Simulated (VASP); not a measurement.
Set up this calculation in VASP 6.6.1, as the native input.

```
Task                    : density of states
Functional              : PBE
Potentials or basis     : VASP PAW PBE potentials, release 64 (B, P)
Cutoff                  : 520 eV
k mesh                  : 12 × 12 × 6
Occupations             : gaussian, width 0.02 eV
Spin                    : no spin polarisation
Dipole correction       : no
k mesh for the DOS      : 18 × 18 × 9
Occupations for the DOS : tetrahedron
Further INCAR settings  : ALGO = Normal; EDIFF = 1e-07; NBANDS = 16
```

Crystal: BP.

```
CELL_PARAMETERS angstrom
3.19974 0.00000 0.00000
-1.59987 2.77106 0.00000
0.00000 0.00000 5.30562
ATOMIC_POSITIONS crystal
B 0.66667 0.33333 0.50038
B 0.33333 0.66667 0.00038
P 0.66667 0.33333 0.87462
P 0.33333 0.66667 0.37462
```

Measurements of this composition are mostly on another form, of space group No. 216.

One way to write it, as run:

POSCAR

```
BP
1.0
    3.1997435210      0.0000000000      0.0000000000
   -1.5998717605      2.7710591747      0.0000000000
    0.0000000000      0.0000000000      5.3056159549
B P
2 2
Direct
    0.6666666667      0.3333333333      0.5003791149
    0.3333333333      0.6666666667      0.0003791149
    0.6666666667      0.3333333333      0.8746208851
    0.3333333333      0.6666666667      0.3746208851
```

INCAR.step1

```
SYSTEM = BP
PREC     = Accurate       ! precision mode
ENCUT    = 520            ! plane-wave cutoff, eV
EDIFF    = 1E-7           ! SCF threshold, eV
ISMEAR   = 0              ! smearing method
SIGMA    = 0.02           ! smearing width, eV
LREAL    = .False.        ! projectors in reciprocal space
LASPH    = .True.         ! aspherical terms in the spheres
NELM     = 100            ! most SCF steps
ALGO     = Normal         ! electronic algorithm
ISIF     = 2              ! what is computed and relaxed
LWAVE    = .False.        ! write WAVECAR
LCHARG   = .True.         ! write CHGCAR
GGA      = PE             ! functional
NBANDS   = 16             ! bands
```

KPOINTS.step1

```
regular mesh
0
Gamma
  12 12 6
  0 0 0
```

INCAR.step2

```
SYSTEM = BP
PREC     = Accurate       ! precision mode
ENCUT    = 520            ! plane-wave cutoff, eV
EDIFF    = 1E-7           ! SCF threshold, eV
ISMEAR   = -5             ! smearing method
SIGMA    = 0.02           ! smearing width, eV
LREAL    = .False.        ! projectors in reciprocal space
LASPH    = .True.         ! aspherical terms in the spheres
NELM     = 100            ! most SCF steps
ALGO     = Normal         ! electronic algorithm
ISIF     = 2              ! what is computed and relaxed
LWAVE    = .False.        ! write WAVECAR
LCHARG   = .False.        ! write CHGCAR
GGA      = PE             ! functional
LORBIT   = 11             ! projections on sites
NBANDS   = 16             ! bands
NEDOS    = 2001           ! points of the DOS
ICHARG   = 11             ! starting density
```

KPOINTS.step2

```
regular mesh
0
Gamma
  18 18 9
  0 0 0
```

Potentials or basis: VASP PAW PBE potentials, release 64 (B, P).

The run is started by

```console
$ cat potpaw_PBE.64/B/POTCAR potpaw_PBE.64/P/POTCAR > POTCAR
$ cp INCAR.step1 INCAR
$ cp KPOINTS.step1 KPOINTS
$ mpirun -np 1 vasp_std > vasp.out
$ cp INCAR.step2 INCAR
$ cp KPOINTS.step2 KPOINTS
$ mpirun -np 1 vasp_std > vasp.out
```

Results of the run:

* Valence electrons inside the program's atomic spheres: B 1.93; P 2.56

Run time: 41 s on 1 thread of Intel(R) Xeon(R) 6975P-C (Granite Rapids) (shared host), peak memory 0.22 GiB.
